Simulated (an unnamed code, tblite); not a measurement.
# YOF with GFN2-xTB from a Python script

These are simulated results from tblite 0.8.0, not measurements. The cell began as a database structure and was relaxed with r2SCAN in plane waves (unnamed code). It may be hypothetical. All runs are without spin polarisation.

The symmetry is P4/nmm (No. 129, tetragonal); conventional cell a = 3.833 Å, c = 5.450 Å, 13.35 Å³ an atom. Y has 4 O at 2.24 Å and 4 F at 2.48 Å; O has 4 Y at 2.24 Å; F has 4 Y at 2.48 Å.

tblite solves periodic systems at the zone centre alone, so the script builds a cluster of 3×3×2 conventional cells (108 atoms), which folds in a coarse mesh of k points.

run.py reads:

```python
import json
from ase import Atoms
from ase.build import make_supercell
from ase.units import Bohr, GPa, Hartree
from tblite.interface import Calculator

atoms = Atoms(['Y', 'Y', 'O', 'O', 'F', 'F'],
              cell=[[3.83312516, 0.0, 0.0], [0.0, 3.83312516, 0.0], [0.0, 0.0, 5.45014323]],
              scaled_positions=[[0.5, 0.0, 0.71132532], [0.0, 0.5, 0.28867468], [0.0, 0.0, 0.5], [0.5, 0.5, 0.5], [0.5, 0.5, 0.0], [0.0, 0.0, 0.0]],
              pbc=True)
cluster = make_supercell(atoms, [[3, 0, 0], [0, 3, 0], [0, 0, 2]])
calc = Calculator('GFN2-xTB', cluster.numbers, cluster.positions / Bohr, lattice=cluster.cell[:] / Bohr, periodic=cluster.pbc)
calc.set('temperature', 0.02 / Hartree)
calc.set('max-iter', 150)
res = calc.singlepoint()
levels = res.get('orbital-energies') * Hartree
nv = round(res.get('orbital-occupations').sum() / 2)
cells = len(cluster) // len(atoms)
out = {'energy_per_cell': res.get('energy') * Hartree / cells, 'homo': levels[nv - 1], 'lumo': levels[nv],
       'stress': (-res.get('virial') * Hartree / cluster.get_volume() / GPa).tolist(), 'charges': res.get('charges')[:len(atoms)].tolist(), 'electrons': 2 * nv / cells}
json.dump(out, open('results.json', 'w'))
for key, value in out.items():
    print(key, value)
```

Command: `python run.py`.

The log:

```
------------------------------------------------------------
  cycle        total energy    energy error   density error
------------------------------------------------------------
      1     -360.9078892289  -3.6113936E+02   4.4451615E-01
      2     -369.7694283290  -8.8615391E+00   2.7753998E-01
      3     -367.9323427616   1.8370856E+00   1.2153627E-01
      4     -369.0178474931  -1.0855047E+00   1.2614289E-01
      5     -369.9742683161  -9.5642082E-01   6.2928541E-02
      6     -370.1263920581  -1.5212374E-01   3.0714415E-02
      7     -370.1741796364  -4.7787578E-02   9.8731376E-03
      8     -370.1720546950   2.1249414E-03   1.0116465E-02
      9     -370.1708915146   1.1631804E-03   8.2306776E-03
     10     -370.1749570751  -4.0655605E-03   4.4293627E-03
     11     -370.1754038152  -4.4674013E-04   3.7884694E-03
     12     -370.1764879230  -1.0841078E-03   1.5705852E-03
     13     -370.1767016649  -2.1374190E-04   2.9110156E-04
     14     -370.1767031862  -1.5212726E-06   2.7163286E-04
     15     -370.1766965853   6.6008394E-06   3.6833716E-04
     16     -370.1766945993   1.9860503E-06   3.9463193E-04
     17     -370.1766971610  -2.5616926E-06   3.6016809E-04
     18     -370.1766970152   1.4576955E-07   3.5848971E-04
     19     -370.1767045708  -7.5555525E-06   2.1846280E-04
     20     -370.1767041149   4.5581777E-07   2.2908348E-04
     21     -370.1767064648  -2.3498977E-06   1.6670122E-04
     22     -370.1767067065  -2.4161614E-07   1.5773179E-04
     23     -370.1767088371  -2.1306528E-06   3.8756692E-05
     24     -370.1767089273  -9.0182084E-08   2.3451946E-05
     25     -370.1767089240   3.2767957E-09   2.3784573E-05
     26     -370.1767089665  -4.2475733E-08   9.4164543E-06
------------------------------------------------------------

energy_per_cell -559.6122958287228
homo -11.686349921145046
lumo -10.378686710650413
stress [[-24.315048043295302, -1.2176037543920111e-06, 1.1245395780425134e-06], [-1.217603754638685e-06, -24.315048043321656, -1.1245409636915031e-06], [1.1245395782519696e-06, -1.1245409635420048e-06, -35.46692320294564]]
charges [0.7708051134440292, 0.7708153781634121, -0.5493668456838012, -0.5493677350644457, -0.2214333692166739, -0.22143295420027553]
electrons 32.0
```

The cycle table is in hartree for the whole cluster, and the lines after it are in eV (the energy for one cell). The printed stress is in GPa and positive in compression, and the pressure is its mean diagonal.

GFN2-xTB gives a gap of 1.31 eV. On the same cell, plane-wave PBE (unnamed code, 6×6×6 k points and the special points) gives a gap of 5.11 eV and r2SCAN a gap of 5.59 eV; on shared hosts these took about 6.8 and 15 core-seconds on the 6-atom cell. Semilocal gaps usually lie below measured ones. xTB was fitted to molecules, so gaps, charges and pressures of solids can be far off, and the gap also depends on the size of the cluster.

The pressure on this cell is -28.0 GPa (positive in compression).

xTB was fitted mostly to molecules, and a small cluster samples few k points, so gaps, pressures and kinks along a curve can be far from a solid's.

Spin-orbit coupling is left out.
